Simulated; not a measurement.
(001) slab cut from the bulk of CaAl₂Ge₂, P-3m1 (No. 164); the slab's formula is CaAl2Ge2:

```
CELL_PARAMETERS angstrom
4.20459 0.00000 0.00000
-2.10230 3.64128 0.00000
0.00000 0.00000 27.48134
ATOMIC_POSITIONS crystal
Al 0.33333 0.66667 0.27291
Ge 0.66667 0.33333 0.30226
Ca 0.00000 0.00000 0.36973
Ge 0.33333 0.66667 0.43721
Al 0.66667 0.33333 0.46655
Al 0.33333 0.66667 0.53345
Ge 0.66667 0.33333 0.56279
Ca 0.00000 0.00000 0.63027
Ge 0.33333 0.66667 0.69774
Al 0.66667 0.33333 0.72709
```

Level of theory: DFT PBE, scalar-relativistic, plane waves, PAW. Cutoff 420 eV; k points 9×9×1 on the computed 10-atom cell (Γ-centred); Gaussian smearing, width 0.10 eV; no spin polarisation. The cell repeats along c with a dipole correction in the vacuum.

Q: What forces act on the atoms?

A:
```
atom Fx (eV/Å) Fy (eV/Å) Fz (eV/Å)
 Al1      0.000      0.000      0.970
 Ge2      0.000      0.000     -1.063
 Ca3      0.000      0.000      0.090
 Ge4      0.000      0.000     -0.015
 Al5      0.000      0.000     -0.017
 Al6      0.000      0.000      0.017
 Ge7      0.000      0.000      0.015
 Ca8      0.000      0.000     -0.090
 Ge9      0.000      0.000      1.063
Al10      0.000      0.000     -0.970
```

Wall times: PBE single point (10 atoms), 31 s on one thread (processor not recorded); PBE cell relaxation (5 atoms), 52 s on one thread of Intel Xeon Platinum 8488C (Sapphire Rapids). This isn't a like-for-like benchmark. Some hosts were shared with other jobs. The program was a development build.
